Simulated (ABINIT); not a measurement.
The system is TiAs.

```xyz
4
Lattice="3.6802 0.0000 0.0000 -1.8401 3.1871 0.0000 0.0000 0.0000 6.0237" Properties=species:S:1:pos:R:3 pbc="T T T"
As    0.0000    2.1248    1.5059
As    1.8401    1.0624    4.5178
Ti    0.0000    0.0000    0.0000
Ti    0.0000    0.0000    3.0118
```

The cell is a database's computed one.

Base run:

- Program: ABINIT 10.8.3 (patched build)
- Functional: PBEsol
- Potentials or basis: PseudoDojo NC SR PBEsol v0.4.1 standard
- Cutoff: 1034 eV
- k mesh: 6 × 6 × 4
- Occupations: fermi-dirac, width 0.05 eV
- Spin: no spin polarisation

Its results: band gap on the k mesh none (metal or under the smearing width); pressure -4.8 GPa.

Problem. The run is repeated on the same cell with these changes: functional from PBEsol to LDA; potentials or basis from PseudoDojo NC SR PBEsol v0.4.1 standard to PseudoDojo NC SR LDA v0.4.1 standard; cutoff from 1034 eV to 1088 eV. What comes out?

Solution. Band gap on the k mesh none (metal or under the smearing width); pressure -7.0 GPa.

Wall time of the runs with 4 atoms in the input: LDA single point, 93 s on 4 MPI ranks of Arm Neoverse V2; PBEsol single point, 1.7 min on 4 MPI ranks of Arm Neoverse V1. Launch command: `mpirun --bind-to none -np 4 abinit run.abi > log 2>&1`. This isn't a like-for-like benchmark. The hosts were shared, so the times are rough.
